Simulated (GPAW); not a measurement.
The system is Cr.

```
Cr
1.0
     1.14705   -2.46703    0.00000
     1.14705    2.46703    0.00000
     0.00000    0.00000    4.06431
Cr
2
Direct
  0.87053 0.12947 0.75000
  0.12947 0.87053 0.25000
```

This isn't the form of Cr at room conditions, which is bcc.

Program: GPAW 26.7.0. Alike in all runs: task band structure; level PBEsol+U; potentials or basis PAW data sets generated in the run's folder for this functional, pw; spin collinear, ferromagnetic start; cell as given; k mesh 9 × 9 × 5; cutoff (eV) 600; smearing fermi-dirac 0.05 eV.

Task: Order these runs on this cell by their pressure, lowest first.
A. U Cr d U = 8 eV
B. U Cr d U = 4 eV
C. U Cr d U = 6 eV
D. U Cr d U = 3 eV

Result: D (44.1 GPa), B (87.3 GPa), C (116.4 GPa), A (125.1 GPa).

Caveats: the pressure on the cell as given is tens of GPa; the U is typed as a test and isn't derived for this compound.

Run times: 4 timed runs behind this (PBEsol+U band structure; inputs of 2 atoms) needed 85 s to 3.6 min of wall time each, on one thread of Arm Neoverse V2. The hosts were shared, so the times are rough.
